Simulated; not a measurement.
BiTeBr (P3m1) from a database structure (r2SCAN+rVV10 geometry), in the program:

```cif
data_structure
_symmetry_space_group_name_H-M 'P 1'
_symmetry_Int_Tables_number 1
_cell_length_a 4.2843
_cell_length_b 4.2843
_cell_length_c 6.6097
_cell_angle_alpha 90.000
_cell_angle_beta 90.000
_cell_angle_gamma 120.000
_cell_volume 105.07
loop_
_atom_site_label
_atom_site_type_symbol
_atom_site_fract_x
_atom_site_fract_y
_atom_site_fract_z
_atom_site_occupancy
Bi1 Bi 0.00000 0.00000 0.00713 1
Te1 Te 0.33333 0.66667 0.26945 1
Br1 Br 0.66667 0.33333 0.72342 1
```

G0W0@r2SCAN with 395 empty bands, a screening cutoff of 140 eV and a 6×6×2 mesh (PAW, contour deformation) gives 1.871 eV over the mesh points, from an r2SCAN gap of 1.462 eV; it sums over 414 bands with 391 plane waves in the screening and a wave cutoff of 500 eV. The G0W0 figures hold for the stated bands, cutoff and mesh and aren't extrapolated. Calculated for a static, non-magnetic cell.

(1) Estimate the gap with empty bands 170, screening cutoff 80 eV.

(2) Estimate the gap with starting point LDA.

Answers

(1) 1.808 eV (-0.063 eV), from a Kohn-Sham gap of 1.462 eV.

(2) 1.668 eV (-0.203 eV), from a Kohn-Sham gap of 1.047 eV.

Spin-orbit coupling is left out; in compounds of Pb, Bi, Tl or Hg it can lower a gap by up to about 1 eV, split its edges or invert the bands.

Time and hardware: 3 timed runs behind this (inputs of 3 atoms) took 69 s to 6.8 min of wall time each, on 2 threads of Intel Xeon Platinum 8488C (Sapphire Rapids). Launch command: `dft run input.yaml --threads 2 --pin off --max-ram 3686MiB --backend cpu --events-out ev --progress --plain --runs-dir out`. The hosts were shared, so the times are rough. The program was a development build.
